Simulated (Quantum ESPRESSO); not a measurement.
# TiRu3 (P1) in Quantum ESPRESSO: reference runs

Aim: a first look at TiRu3 with PBE, on the cell as given.

All numbers are computed with Quantum ESPRESSO 7.5; they aren't measurements. Logs are shortened: lines on timing, memory, paths and dates and some standing lists are left out, and cuts for length are marked.

## (1) The structure

The typed cell holds 4 atoms: a = 3.939 Å, b = 4.299 Å, c = 3.237 Å, α = 91.58°, β = 88.03°, γ = 91.16°.

The cell comes from a database or a generator and needn't be the stable form of this composition.

## (2) Single point, PBE

The input, pw.in:

```
&CONTROL
  calculation = 'scf'
  prefix = 'pwscf'
  outdir = './tmp'
  pseudo_dir = './pseudo'
  tprnfor = .true.
  tstress = .true.
  disk_io = 'low'
/
&SYSTEM
  ibrav = 0
  nat = 4
  ntyp = 2
  ecutwfc = 60
  ecutrho = 440
  nbnd = 40
  occupations = 'smearing'
  smearing = 'fd'
  degauss = 0.00367493
/
&ELECTRONS
  conv_thr = 8d-10
  electron_maxstep = 120
  mixing_beta = 0.5
/
ATOMIC_SPECIES
Ti    47.8670 ti_pbe_v1.4.uspp.F.UPF
Ru   101.0700 Ru_ONCV_PBE-1.0.oncvpsp.upf
CELL_PARAMETERS angstrom
   3.9387463700   -0.0412775100    0.0608028200
  -0.0412775100    4.2985224100   -0.0505384200
   0.0608028200   -0.0505384200    3.2362688600
ATOMIC_POSITIONS crystal
Ti     0.9843233100    0.0496063900    0.0323676700
Ru     0.5161635700    0.4625991900    0.9913216300
Ru     0.5047473500    0.9371727900    0.5188089400
Ru     0.9947657700    0.5506216200    0.4575017600
K_POINTS automatic
7 6 8 0 0 0
```

The input, pp_density.in:

```
&INPUTPP
  prefix = 'pwscf'
  outdir = './tmp'
  filplot = 'density.dat'
  plot_num = 0
/
&PLOT
  nfile = 1
  filepp(1) = 'density.dat'
  iflag = 3
  output_format = 6
  fileout = 'density.cube'
/
```

The input, pp_potential.in:

```
&INPUTPP
  prefix = 'pwscf'
  outdir = './tmp'
  filplot = 'potential.dat'
  plot_num = 11
/
&PLOT
  nfile = 1
  filepp(1) = 'potential.dat'
  iflag = 3
  output_format = 6
  fileout = 'potential.cube'
/
```

Potentials or basis: SSSP 1.3 efficiency PBE.

Run with:

```bash
$ OMP_NUM_THREADS=1 pw.x -in pw.in > pw.out
$ OMP_NUM_THREADS=1 pp.x -in pp_density.in > pp_density.out
$ OMP_NUM_THREADS=1 pp.x -in pp_potential.in > pp_potential.out
```

pw.out:

```text
This program is part of the open-source Quantum ESPRESSO suite
     for quantum simulation of materials; please cite
[... 6 lines left out ...]
     --------------------
     sticks:   dense  smooth     PW     G-vecs:    dense   smooth      PW
     Sum        2119    1157    341                57647    23193    3815

     Using Slab Decomposition

     bravais-lattice index     =            0
     lattice parameter (alat)  =       7.4444  a.u.
     unit-cell volume          =     369.5481 (a.u.)^3
     number of atoms/cell      =            4
     number of atomic types    =            2
     number of electrons       =        60.00
     number of Kohn-Sham states=           40
     kinetic-energy cutoff     =      60.0000  Ry
     charge density cutoff     =     440.0000  Ry
     scf convergence threshold =      8.0E-10
     mixing beta               =       0.5000
     number of iterations used =            8  plain     mixing
     Exchange-correlation= PBE
                           (   1   4   3   4   0   0   0)

     celldm(1)=   7.444447  celldm(2)=   0.000000  celldm(3)=   0.000000
     celldm(4)=   0.000000  celldm(5)=   0.000000  celldm(6)=   0.000000

     crystal axes: (cart. coord. in units of alat)
               a(1) = (   0.999826  -0.010478   0.015434 )
               a(2) = (  -0.010478   1.091153  -0.012829 )
               a(3) = (   0.015434  -0.012829   0.821506 )

     reciprocal axes: (cart. coord. in units 2 pi/alat)
               b(1) = (  1.000560  0.009389 -0.018652 )
               b(2) = (  0.009389  0.916718  0.014139 )
               b(3) = ( -0.018652  0.014139  1.217847 )

     PseudoPot. # 1 for Ti read from file:
     ti_pbe_v1.4.uspp.F.UPF
     Pseudo is Ultrasoft + core correction, Zval = 12.0
     Generated by new atomic code, or converted to UPF format
     Using radial grid of  851 points,  6 beta functions with:
                l(1) =   0
                l(2) =   0
                l(3) =   1
                l(4) =   1
                l(5) =   2
                l(6) =   2
     Q(r) pseudized with  6 coefficients,  rinner =    1.000   1.000   1.000
                                                       1.000   1.000

     PseudoPot. # 2 for Ru read from file:
     Ru_ONCV_PBE-1.0.oncvpsp.upf
     Pseudo is Norm-conserving, Zval = 16.0
     Generated using ONCVPSP code by D. R. Hamann
     Using radial grid of 1458 points,  6 beta functions with:
                l(1) =   0
                l(2) =   0
                l(3) =   1
                l(4) =   1
                l(5) =   2
                l(6) =   2

     atomic species   valence    mass     pseudopotential
     Ti               12.00    47.86700     Ti( 1.00)
     Ru               16.00   101.07000     Ru( 1.00)

     No symmetry found

   Cartesian axes

     site n.     atom                  positions (alat units)
         1        Ti     tau(   1) = (   0.9841318   0.0433991   0.0411463  )
         2        Ru     tau(   2) = (   0.5265271   0.4866405   0.8164092  )
         3        Ru     tau(   3) = (   0.5028473   1.0106543   0.4219725  )
         4        Ru     tau(   4) = (   0.9958845   0.5845199   0.3841304  )

     number of k points=   170  Fermi-Dirac smearing, width (Ry)=  0.0037

     Number of k-points >= 100: set verbosity='high' to print them.

     Dense  grid:    57647 G-vectors     FFT dimensions: (  50,  60,  45)

     Smooth grid:    23193 G-vectors     FFT dimensions: (  40,  45,  32)

     Check: negative core charge=   -0.000002

     Initial potential from superposition of free atoms

     starting charge      58.9983, renormalised to      60.0000

     negative rho (up, down):  1.214E-03 0.000E+00
     Starting wfcs are   40 randomized atomic wfcs

     Self-consistent Calculation

     iteration #  1     ecut=    60.00 Ry     beta= 0.50
     Davidson diagonalization with overlap
     ethr =  1.00E-02,  avg # of iterations =  3.8

     total energy              =    -679.90431233 Ry
     estimated scf accuracy    <       7.83074175 Ry

     iteration #  2     ecut=    60.00 Ry     beta= 0.50
     Davidson diagonalization with overlap
     ethr =  1.00E-02,  avg # of iterations =  3.1

     negative rho (up, down):  2.232E-04 0.000E+00

     total energy              =    -683.87904563 Ry
     estimated scf accuracy    <      21.04238324 Ry

     iteration #  3     ecut=    60.00 Ry     beta= 0.50
     Davidson diagonalization with overlap
     ethr =  1.00E-02,  avg # of iterations =  2.1

     negative rho (up, down):  3.340E-04 0.000E+00

     total energy              =    -685.10992551 Ry
     estimated scf accuracy    <       6.20125625 Ry

     iteration #  4     ecut=    60.00 Ry     beta= 0.50
     Davidson diagonalization with overlap
     ethr =  1.00E-02,  avg # of iterations =  1.3

     negative rho (up, down):  4.080E-04 0.000E+00

     total energy              =    -685.16370682 Ry
     estimated scf accuracy    <       2.46544205 Ry

     iteration #  5     ecut=    60.00 Ry     beta= 0.50
     Davidson diagonalization with overlap
     ethr =  4.11E-03,  avg # of iterations =  2.5

     negative rho (up, down):  4.200E-04 0.000E+00

     total energy              =    -685.15909639 Ry
     estimated scf accuracy    <       1.76926030 Ry

     iteration #  6     ecut=    60.00 Ry     beta= 0.50
     Davidson diagonalization with overlap
     ethr =  2.95E-03,  avg # of iterations =  1.1
[... 60 lines left out ...]
     iteration # 13     ecut=    60.00 Ry     beta= 0.50
     Davidson diagonalization with overlap
     ethr =  1.52E-09,  avg # of iterations =  3.9

     negative rho (up, down):  8.025E-04 0.000E+00

     total energy              =    -684.85317782 Ry
     estimated scf accuracy    <       0.00000074 Ry

     iteration # 14     ecut=    60.00 Ry     beta= 0.50
     Davidson diagonalization with overlap
     ethr =  1.24E-09,  avg # of iterations =  2.0

     negative rho (up, down):  8.010E-04 0.000E+00

     total energy              =    -684.85317619 Ry
     estimated scf accuracy    <       0.00000858 Ry

     iteration # 15     ecut=    60.00 Ry     beta= 0.50
     Davidson diagonalization with overlap
     ethr =  1.24E-09,  avg # of iterations =  2.4

     negative rho (up, down):  8.015E-04 0.000E+00

     total energy              =    -684.85317735 Ry
     estimated scf accuracy    <       0.00000156 Ry

     iteration # 16     ecut=    60.00 Ry     beta= 0.50
     Davidson diagonalization with overlap
     ethr =  1.24E-09,  avg # of iterations =  1.2

     negative rho (up, down):  8.015E-04 0.000E+00

     End of self-consistent calculation

     Number of k-points >= 100: set verbosity='high' to print the bands.

     the Fermi energy is    22.0932 ev

!    total energy              =    -684.85317748 Ry
     estimated scf accuracy    <          6.2E-10 Ry
     smearing contrib. (-TS)   =      -0.00361130 Ry
     internal energy E=F+TS    =    -684.84956618 Ry

     The total energy is F=E-TS. E is the sum of the following terms:
     one-electron contribution =    -141.11892089 Ry
     hartree contribution      =     109.48274940 Ry
     xc contribution           =     -77.90819825 Ry
     ewald contribution        =    -575.30519644 Ry

     convergence has been achieved in  16 iterations

     negative rho (up, down):  8.015E-04 0.000E+00

     Forces acting on atoms (cartesian axes, Ry/au):

     atom    1 type  1   force =     0.02713013   -0.00949693   -0.03389751
     atom    2 type  2   force =    -0.02940534   -0.02476316   -0.01794844
     atom    3 type  2   force =    -0.03282829    0.07374010    0.00299745
     atom    4 type  2   force =     0.03510351   -0.03948001    0.04884850

     Total force =     0.124405     Total SCF correction =     0.000071

     Computing stress (Cartesian axis) and pressure

     negative rho (up, down):  8.015E-04 0.000E+00
          total   stress  (Ry/bohr**3)                   (kbar)     P=      205.45
   0.00188172  -0.00000351  -0.00020820          276.81       -0.52      -30.63
  -0.00000351   0.00123272   0.00020591           -0.52      181.34       30.29
  -0.00020820   0.00020591   0.00107535          -30.63       30.29      158.19

=------------------------------------------------------------------------------=
   JOB DONE.
=------------------------------------------------------------------------------=
```

pp_potential.out:

```text
This program is part of the open-source Quantum ESPRESSO suite
     for quantum simulation of materials; please cite
         "P. Giannozzi et al., J. Phys.:Condens. Matter 21 395502 (2009);
         "P. Giannozzi et al., J. Phys.:Condens. Matter 29 465901 (2017);
         "P. Giannozzi et al., J. Chem. Phys. 152 154105 (2020);
     in publications or presentations arising from this work. More details at

     IMPORTANT: XC functional enforced from input :
     Exchange-correlation= PBE
                           (   1   4   3   4   0   0   0)
     Any further DFT definition will be discarded
     Please, verify this is what you really want

     G-vector sticks info
     --------------------
     sticks:   dense  smooth     PW     G-vecs:    dense   smooth      PW
     Sum        2119    1157    341                57647    23193    3815

     Using Slab Decomposition

     Check: negative core charge=   -0.000002

     negative rho (up, down):  8.015E-04 0.000E+00

     Calling punch_plot, plot_num =  11
     Writing data to file  potential.dat
     Reading data from file  potential.dat

     Writing data to be plotted to file potential.cube
     Plot Type: 3D                     Output format: Gaussian cube

=------------------------------------------------------------------------------=
   JOB DONE.
=------------------------------------------------------------------------------=
```

Wall time 8.2 min (1 thread of Intel Xeon Platinum 8488C (Sapphire Rapids), shared host); peak memory 0.53 GiB.

What came out:

| Item | Value |
| --- | --- |
| Free energy | -9317.9022 eV |
| Pressure | 20.5 GPa |
| Largest force | 2.077 eV/Å |
| Band gap on the k mesh | none (metal or under the smearing width) |

Forces on the atoms (eV/Å):
```
Ti   0.698 -0.244 -0.872
Ru  -0.756 -0.637 -0.461
Ru  -0.844  1.896  0.077
Ru   0.903 -1.015  1.256
```

Levels at points of the mesh, in eV from the Fermi level:
```tsv
k point	band 28	band 29	band 30	band 31	band 32	band 33
(0.00, 0.00, 0.00)	0.29	0.43	0.74	1.07	2.00	2.40
(0.00, 0.00, -0.50)	-0.97	-0.13	-0.07	0.15	0.83	1.02
(0.00, -0.50, 0.00)	-1.26	-0.78	-0.41	-0.02	0.54	1.49
(0.00, -0.50, -0.50)	-1.09	-0.55	-0.26	0.07	0.18	0.66
```

Caveat: so large a pressure means that the cell lies far from this level's equilibrium, or that cutoff or potentials fall short; forces of over 1 eV/Å show positions far from the minimum, so gaps and moduli don't describe the material at rest.
